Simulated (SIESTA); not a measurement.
Input of a SIESTA 5.4.2 run:

ZnNi.fdf

```
SystemName                      ZnNi
SystemLabel                     ZnNi
NumberOfSpecies                 2
NumberOfAtoms                   8
%block ChemicalSpeciesLabel
  1  30 Zn
  2  28 Ni
%endblock ChemicalSpeciesLabel

LatticeConstant                 1.0 Ang
%block LatticeVectors
     2.9083000000     0.0000000000     0.0000000000
     0.0000000000     2.9083000000     0.0000000000
     0.0000000000     0.0000000000    25.1790500000
%endblock LatticeVectors
AtomicCoordinatesFormat         Ang
%block AtomicCoordinatesAndAtomicSpecies
     1.4541500000     1.4541500000     7.5000000000  1
     0.0000000000     0.0000000000     8.9541500000  2
     1.4541500000     1.4541500000    10.4083000000  1
     0.0000000000     0.0000000000    11.8624500000  2
     1.4541500000     1.4541500000    13.3166000000  1
     0.0000000000     0.0000000000    14.7707500000  2
     1.4541500000     1.4541500000    16.2249000000  1
     0.0000000000     0.0000000000    17.6790500000  2
%endblock AtomicCoordinatesAndAtomicSpecies

%block kgrid.MonkhorstPack
    6   0   0  0.0
    0   6   0  0.0
    0   0   1  0.0
%endblock kgrid.MonkhorstPack
XC.Functional                   GGA
XC.Authors                      PBE
PAO.BasisSize                   DZP
PAO.EnergyShift                 0.003 Ry
Mesh.Cutoff                     800 Ry
Spin                            polarized
%block DM.InitSpin
    1   0.000
    2   1.000
    3   0.000
    4  -1.000
    5   0.000
    6   1.000
    7   0.000
    8  -1.000
%endblock DM.InitSpin
OccupationFunction              FD
ElectronicTemperature           0.05 eV
Slab.DipoleCorrection           vacuum
MaxSCFIterations                200
SCF.MustConverge                false
SCF.Mixer.Method                Pulay
SCF.Mixer.Weight                0.1
SCF.Mixer.History               10
SCF.DM.Tolerance                5.0e-05
SCF.H.Tolerance                 1.0e-03 eV
WriteForces                     true
Charge.Mulliken                 end
%block PAO.Basis
  Zn 5
  n=3 0 2
    2.271 0.000
  n=4 0 2
    6.330 0.000
  n=3 1 2
    2.532 0.000
  n=4 1 1
    6.330
  n=3 2 2
    4.164 0.000
  Ni 5
  n=3 0 2
    2.432 0.000
  n=4 0 2
    7.095 0.000
  n=3 1 2
    2.716 0.000
  n=4 1 1
    7.095
  n=3 2 2
    4.466 0.000
%endblock PAO.Basis
```

Potentials or basis: PseudoDojo 0.4 standard (PBE files), DZP (energy shift 0.003 Ry; two zetas on semicore shells).

Launch:

```sh
$ siesta ZnNi.fdf > ZnNi.out 2>&1
```

(1) What does it give for the site moments?

(2) Estimate the largest force.

Results:

(1) Zn -0.01, +0.00; Ni -0.06, -0.03, -0.05 μB.

(2) 0.603 eV/Å.

Caveat: the k mesh is coarse (spacing up to 0.36 Å⁻¹), so the values aren't converged.

Timing: the PBE single point behind this (8 atoms in its input) took 7.3 min on one thread of Arm Neoverse V2. The host was shared with other jobs.
